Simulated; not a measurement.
## Ti$_{2}$AlC (P6_3/mmc), random displacements

Computed with DFT PBEsol, scalar-relativistic, plane waves, PAW. Settings: plane waves to 420 eV, k-mesh 18×18×4 (Γ-centred), Gaussian smearing 0.15 eV. No spin polarisation. Energies are free energies at this smearing, counted from the undisturbed cell; pressure is positive in compression.

Zero of the scan (relaxed at this level; it needn't be the usual structure):

```
CELL_PARAMETERS angstrom
3.03791 0.00000 0.00000
-1.51895 2.63091 0.00000
0.00000 0.00000 13.63650
ATOMIC_POSITIONS crystal
Ti 0.33333 0.66667 0.08328
Ti 0.66667 0.33333 0.58328
Ti 0.66667 0.33333 0.91672
Ti 0.33333 0.66667 0.41672
Al 0.33333 0.66667 0.75000
Al 0.66667 0.33333 0.25000
C 0.00000 0.00000 0.00000
C 0.00000 0.00000 0.50000
```

The atoms are displaced (Å, in the unstrained cell):

```csv
atom,ux,uy,uz
Ti1,-0.212,0.009,0.083
Ti2,0.119,-0.024,0.167
Ti3,0.237,0.161,-0.067
Ti4,0.011,-0.086,-0.151
Al5,-0.186,-0.049,0.205
Al6,0.055,-0.163,-0.192
C7,-0.012,-0.044,-0.019
C8,-0.013,0.196,-0.027
```

Strain (Voigt, engineering shear): (-0.0197, -0.0376, -0.0132, -0.0028, 0.0454, -0.0292).

Problem. What are the energy change, the stress and the forces?

Solution. ΔE = 364.2 meV/atom; stress (xx, yy, zz, yz, xz, xy; compression positive) (9.47, 17.75, 16.53, -1.37, -6.63, 6.15) GPa.
```csv
atom,Fx (eV/Å),Fy,Fz
Ti1,2.16,-0.48,-2.27
Ti2,-1.63,1.16,-1.35
Ti3,-3.14,-3.05,2.30
Ti4,0.01,2.29,0.67
Al5,2.04,1.03,-3.17
Al6,-0.63,0.33,2.34
C7,-0.07,2.32,0.82
C8,1.28,-3.60,0.65
```

Cost: 1 run of about 1 core-minutes, on AMD EPYC 9R45 (Zen 5) (shared hosts).